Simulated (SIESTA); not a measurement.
## AgI under changes of volume

One of the cells (29.218 Å³/atom); the others are scaled copies at fixed shape and fractional positions:

```xyz
2
Lattice="3.8805 0.0000 0.0000 0.0000 3.8805 0.0000 0.0000 0.0000 3.8805" Properties=species:S:1:pos:R:3 pbc="T T T"
I     1.9403    1.9403    1.9403
Ag    0.0000    0.0000    0.0000
```

Measurements of this composition are mostly on another form, of space group No. 229.

- Program: SIESTA 5.4.2
- Functional: PBE
- Potentials or basis: PseudoDojo 0.4 standard (PBE files)
- Basis: DZP (energy shift 0.002 Ry)
- Grid cutoff: 800 Ry
- Energy shift: 0.002 Ry
- k mesh: 7 × 7 × 7
- Occupations: fermi-dirac, width 0.05 eV
- Spin: no spin polarisation

| volume (Å³/atom) | energy over the lowest point (meV/atom) | pressure (GPa) |
| --- | --- | --- |
| 26.926 | 14.66 | 2.8 |
| 27.499 | 6.45 | 1.8 |
| 28.072 | ? | ? |
| 29.218 | 0.00 | -0.4 |
| 29.790 | 2.76 | -1.1 |
| 30.363 | 7.55 | -1.6 |

Task: What does the run at 28.072 Å³/atom give?

Result: Energy over the lowest point 1.51 meV/atom; pressure 1.0 GPa.

Worked out: A Birch-Murnaghan fit of order 3 (a polynomial in V^(-2/3)) to the other rows has its minimum at 28.81 Å³/atom with B0 = V·E''(V) = 35 GPa and B' = 5.2. It gives 1.52 meV/atom at 28.072 Å³/atom, against the run's 1.51, and -dE/dV = 1.0 GPa, against 1.0.

Energies are extrapolated to zero smearing.

Caveats: semicore shells carry a single zeta, which can move pressures by several GPa and volumes by a few percent; the basis of atomic orbitals isn't converged, which shifts pressures, moduli and gaps.

Timing: 6 timed runs behind this (PBE single point; inputs of 2 atoms) took 32 to 38 s of wall time each (median 36 s), on one thread of Intel Xeon Platinum 8488C (Sapphire Rapids). Launch command: `siesta AgI.fdf > AgI.out 2>&1`. The hosts were shared with other jobs.
